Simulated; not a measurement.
# Ag2PdO2: the cost of one run

Computed with an electronic-structure code (DFT PBE+U (U_eff = 7 eV on Pd d, around-mean-field double counting), plane waves, PAW, unless a step's input says otherwise).

## 1. The system as given

It takes space group Immm (No. 71, orthorhombic). Conventional cell: a = 3.008 Å, b = 4.555 Å, c = 9.898 Å, α = 90.00°, β = 90.00°, γ = 90.00°. Ag (site symmetry mm2) has 2 O at 2.28 Å as nearest neighbours. Around Pd (site symmetry mmm) lie 4 O at 2.03 Å. O (site symmetry mm2) is surrounded by 2 Pd at 2.03 Å and 2 Ag at 2.28 Å.

Structure file:

```
CELL_PARAMETERS angstrom
-1.50402 2.27762 4.94885
1.50402 -2.27762 4.94885
1.50402 2.27762 -4.94885
ATOMIC_POSITIONS crystal
Ag 0.35758 0.35758 0.00000
Ag 0.64242 0.64242 0.00000
Pd 0.00000 0.00000 0.00000
O 0.86270 0.36270 0.50000
O 0.13730 0.63730 0.50000
```

An earlier series on this cell reached its lowest free state from «total moment held at first, then free, 1.00 μB per cell», perhaps among other starts (it ended without moments).

## 2. Total moment locked, 1.00 μB per cell

The input, input.yaml:

```yaml
crystal:
  lattice:
    - [-1.50401966, 2.27761949, 4.94884889]
    - [1.50401966, -2.27761949, 4.94884889]
    - [1.50401966, 2.27761949, -4.94884889]
  atoms:
    - { symbol: Ag, position: [0.35758, 0.35758, 0.0] }
    - { symbol: Ag, position: [0.64242, 0.64242, 0.0] }
    - { symbol: Pd, position: [0.0, 0.0, 0.0], spin: 1.0 }
    - { symbol: O, position: [0.8627, 0.3627, 0.5] }
    - { symbol: O, position: [0.1373, 0.6373, 0.5] }
basis:
  ecutwfc: 420
  ecutrho_ratio: 4
kpoints:
  mp_grid: { grid: [7, 7, 7] }
hamiltonian:
  xc: pbe
  hubbard: { sites: [{ site: 2, l: d, u_eff: 7.0 }], double_counting: amf }
scf:
  occupations: { method: gaussian, width: 0.05 }
  lower_state_search: "off"
  max_iter: 150
output:
  forces: true
  stress: true
  eigenvalues: true
  populations: true
  hubbard: { sites: [{ site: 2, l: d }] }
magnetization:
  spin_polarized: true
  initial_magnetization: 1.0
  spin_locking: { lock_magnetization: hard }
```

The lock stays on to the end, so the result is a constrained state.

Started as:

```sh
$ dft run input.yaml --threads 4 --pin off --max-ram 6144MiB --backend cpu --events-out ev --progress --plain --runs-dir out
```

What time and memory should one allow on 4 threads of Arm Neoverse V1, shared host?

About 9.8 s, with a peak of 0.67 GiB.
